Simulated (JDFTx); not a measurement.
Here is a JDFTx 1.7.0 (patched build) calculation.

TaC.in

```
lattice \
    0.0000000000     4.2274199907     4.2274199907 \
    4.2485570907     0.0211371000     4.2274199907 \
    4.2485570907     4.2274199907     0.0211371000
coords-type Lattice
ion Ta     0.0000000000     0.0000000000     0.0000000000 1
ion C      0.5000000000     0.5000000000     0.5000000000 1

ion-species pseudo/Ta.upf
ion-species pseudo/C.upf
elec-cutoff 41 328
elec-ex-corr gga-PBE
kpoint-folding 10 10 10
elec-smearing Fermi 0.0018374661
elec-n-bands 14
electronic-SCF nIterations 100 energyDiffThreshold 1e-10
electronic-minimize nIterations 30 energyDiffThreshold 1e-7
forces-output-coords Cartesian
ionic-minimize nIterations 20 energyDiffThreshold 1e-8 knormThreshold 2e-5

dump-name run.$VAR
dump End Ecomponents EigStats BandEigs Kpoints Forces Stress ElecDensity Dtot KEdensity
```

Potentials or basis: PseudoDojo-SR-PBE-0.5-standard.

Launch:

```bash
$ jdftx -c 1 -i TaC.in -o TaC.out
```

Question: Estimate the band gap on the k mesh.

Answer: None (metal or under the smearing width).

Question: Estimate the Loewdin charges.

Answer: Ta +0.82; C -0.77 e.

Stress tensor (GPa, compression positive):
```
 0.01  0.00  0.00
 0.00  0.04 -1.81
 0.00 -1.81  0.04
```

Caveat: the relaxation stopped at its first step, so nothing moved. The run has no spin-orbit coupling, so splittings on Ta are missing.

The PBE relaxation behind this (2 atoms in its input) took 2.6 min of wall time on one thread of AMD EPYC 9R14 (Zen 4). The host was shared with other jobs.
